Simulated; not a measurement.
# InF3 (R-3c): equation of state

Aim: energy against volume of InF3 in PBEsol, for its equilibrium volume and stiffness.

Everything below comes from runs of the program. Logs are shortened: lines on timing, memory, paths and dates and some standing lists are left out, and cuts for length are marked.

## Step 1: The crystal as given

Symmetry: R-3c, No. 167, trigonal system. The conventional cell has a = 5.204 Å, b = 5.204 Å, c = 14.723 Å, α = 90.00°, β = 90.00°, γ = 120.00°. In (site symmetry -3) has 6 F at 2.08 Å as nearest neighbours. F (site symmetry 2) is surrounded by 2 In at 2.08 Å.

The cell comes from a database or a generator and needn't be the stable form of this composition.

## Step 2: Equation of state, PBEsol

Potentials or basis: all-electron LAPW, scalar-relativistic.

This step only gathers the single runs of the series.

Results:

| Property | Result |
| --- | --- |
| Equilibrium volume | 14.42 Å³/atom |
| Bulk modulus at fixed shape and positions | 110 GPa |
| Pressure derivative of the bulk modulus | 4.7 |

Energy against volume, from the lowest point:
```
volume (Å³/atom)  energy (meV/atom)
          13.525              21.71
          13.813               9.62
          14.101               2.56
          14.389               0.00
          14.677               1.44
          14.964               6.45
          15.252              14.64
```

Caveat: the cell was scaled at fixed shape and fractional positions, which overstates the stiffness of a crystal with free parameters, most of all of layers and chains.

The PBEsol equation of state behind this (8 atoms in its input) took 3.4 min of wall time on 4 threads of Intel Xeon Platinum 8259CL (Skylake/Cascade Lake). The host was shared, and the program was a development build.
